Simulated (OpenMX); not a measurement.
## InP under changes of volume

One of the cells (26.242 Å³/atom); the others are scaled copies at fixed shape and fractional positions:

```
CELL_PARAMETERS angstrom
4.19571 0.00000 0.00000
-2.09786 3.63360 0.00000
0.00000 0.00000 6.88529
ATOMIC_POSITIONS crystal
In 0.33333 0.66667 0.00020
In 0.66667 0.33333 0.50020
P 0.33333 0.66667 0.37480
P 0.66667 0.33333 0.87480
```

Measurements of this composition are mostly on another form, of space group No. 216.

- Program: OpenMX 3.8.5
- Functional: PBE
- Potentials or basis: OpenMX 2013 PBE set, In7.0-s3p2d2, P7.0-s2p2d1f1, fixed grid of 49 × 49 × 90 points
- k mesh: 7 × 7 × 5
- Occupations: fermi-dirac, width 0.05 eV
- Spin: no spin polarisation

```tsv
volume (Å³/atom)	energy over the lowest point (meV/atom)	gap on the mesh (eV)	largest force (eV/Å)
24.184	65.43	1.19	0.013
24.699	42.03	1.05	0.009
25.213	24.37	0.92	0.009
26.242	3.85	0.67	0.020
26.757	?	?	?
27.272	0.00	0.43	0.012
```

**Question.** What does the run at 26.757 Å³/atom give?

**Answer.** Energy over the lowest point 0.05 meV/atom; gap on the mesh 0.55 eV; largest force 0.014 eV/Å.

Worked out: A Birch-Murnaghan fit of order 3 (a polynomial in V^(-2/3)) to the other rows has its minimum at 27.02 Å³/atom with B0 = V·E''(V) = 58 GPa and B' = 4.4 at fixed shape and positions, which overstates the stiffness. It gives 0.05 meV/atom at 26.757 Å³/atom, against the run's 0.05. A straight line through the other rows of the gap, of slope -6.3 eV per unit of ln V (its deformation potential), gives 0.55 eV, against the run's 0.55.

Energies are extrapolated to zero smearing.

Caveats: the basis has few d functions beyond the semicore shells, which can make volumes several per cent too large; spin-orbit coupling is left out, which moves the levels of the heavy elements; the basis of atomic orbitals isn't converged, which shifts pressures, moduli and gaps; an odd mesh through Γ misses points on the zone boundary, where band edges often lie (some runs).

Time and hardware: 6 timed runs behind this (PBE single point; inputs of 4 atoms) took 2 to 2.3 min of wall time each (median 2.1 min), on one thread of Arm Neoverse V2. Launch command: `openmx InP.dat -nt 1 > InP.std`. The hosts were shared with other jobs, which can slow a run.
